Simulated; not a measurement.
The system is EuTiO3.

```
CELL_PARAMETERS angstrom
3.90500 0.00000 0.00000
0.00000 3.90500 0.00000
0.00000 0.00000 3.90500
ATOMIC_POSITIONS crystal
Eu 0.00000 0.00000 0.00000
Ti 0.50000 0.50000 0.50000
O 0.50000 0.00000 0.50000
O 0.00000 0.50000 0.50000
O 0.50000 0.50000 0.00000
```

Base run:

| Quantity | Value |
| --- | --- |
| Program | unnamed code |
| Functional | PBEsol |
| Potentials or basis | all-electron LAPW, scalar-relativistic |
| Cutoff | 377 eV |
| Density cutoff | 1508 eV |
| Basis error allowed | 0.002 eV/atom |
| k mesh | 7 × 7 × 7 |
| Occupations | fermi-dirac, width 0.05 eV |
| Spin | collinear spin, ferromagnetic start |
| Starting moments | [7.0, 1.0, 0.0, 0.0, 0.0] μB |

Its results: pressure -3.9 GPa; net moment 6.86 μB per cell; site moments Eu +6.63; Ti +0.08; O -0.02 μB.

After a change of settings the same cell gave: pressure -9.4 GPa; net moment 6.85 μB per cell; site moments Eu +6.62; Ti +0.08; O -0.01 μB. Which change was it?
A. functional from PBEsol to LDA
B. functional from PBEsol to r2SCAN
C. basis error allowed from 0.002 eV/atom to 0.001 eV/atom

A.

LDA binds more tightly than PBEsol, so the same cell stands under less pressure.

Caveats: an open f shell can end in a state above the lowest; a cell with one magnetic atom can't hold antiferromagnetic order, which such compounds often take.

Not every run made on this cell is shown here.

Wall times with 5 atoms in the input: PBEsol single point, 28 s; LDA band structure, 97 s; PBEsol band structure, 1.7 min; r2SCAN band structure, 2.7 min. They ran on 4 threads of Arm Neoverse V2 or Intel Xeon at 2.5 GHz (Skylake/Cascade Lake). This isn't a like-for-like benchmark. The hosts were shared, so the times are rough. The program was a development build.
